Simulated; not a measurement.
Ag3Sb: what symmetry allows forces and stress to be

```yaml
crystal:
  lattice:
    - [3.11202, -0.02990, 0.00000]
    - [-0.04820, 4.98142, 0.00000]
    - [0.00000, 0.00000, 5.48494]
  atoms:
    - { symbol: Ag, position: [0.50000, 0.00000, 0.49148] }
    - { symbol: Ag, position: [0.00000, 0.50000, 0.35015] }
    - { symbol: Ag, position: [0.50000, 0.50000, 0.83069] }
    - { symbol: Sb, position: [0.00000, 0.00000, 0.00767] }
```

Method: DFT PBE, scalar-relativistic, plane waves, PAW.

Settings: cutoff 420 eV, Γ-centred mesh 14×10×8 on the computed 4-atom cell, Gaussian smearing of 0.10 eV; no spin polarisation.

This distorted cell has space group P2, with 2 operations.

Q: Without a calculation: in which directions can each atom feel a force?

A: A force must be left unchanged by every operation that keeps its atom in place, so it lies in the space that those operations leave fixed. Atoms that the group maps onto each other feel forces of one size.
```json
{"atom": "Ag1", "site symmetry": "2", "operations at the site": "2", "equivalent to atom": "1", "allowed force (Cartesian)": "along (0.00, 0.00, 1.00)"}
{"atom": "Ag2", "site symmetry": "2", "operations at the site": "2", "equivalent to atom": "2", "allowed force (Cartesian)": "along (0.00, 0.00, 1.00)"}
{"atom": "Ag3", "site symmetry": "2", "operations at the site": "2", "equivalent to atom": "3", "allowed force (Cartesian)": "along (0.00, 0.00, 1.00)"}
{"atom": "Sb4", "site symmetry": "2", "operations at the site": "2", "equivalent to atom": "4", "allowed force (Cartesian)": "along (0.00, 0.00, 1.00)"}
```

That leaves 4 independent force components of 12, tied by 1 condition that the forces sum to zero, so 3 remain. A relaxation in this cell that keeps the symmetry moves the atoms in these directions alone.

Q: And the stress tensor?

A: It must be invariant under the point group, which leaves 4 independent components: yz, xz vanish.

Q: Do the computed values obey this?

A: Yes. Forces (eV/Å):
```
Ag1  0.000  0.000  0.109
Ag2  0.000  0.000  0.079
Ag3  0.000  0.000 -0.200
Sb4  0.000  0.000  0.011
```

Stress (GPa, compression positive, xx yy zz yz xz xy): -1.99 -4.08 -3.83 0.00 0.00 0.23. The program imposes the same operations on density, forces and stress, so this confirms the analysis and is no independent test of the calculation.

Time and hardware: the PBE single point behind this (4 atoms in its input) took 92 s (wall time) on one thread (processor not recorded). The command was `dft run input.yaml --threads 1 --pin off --max-ram 1331MiB --backend cpu --events-out ev --progress --plain --runs-dir out`. The program was a development build.
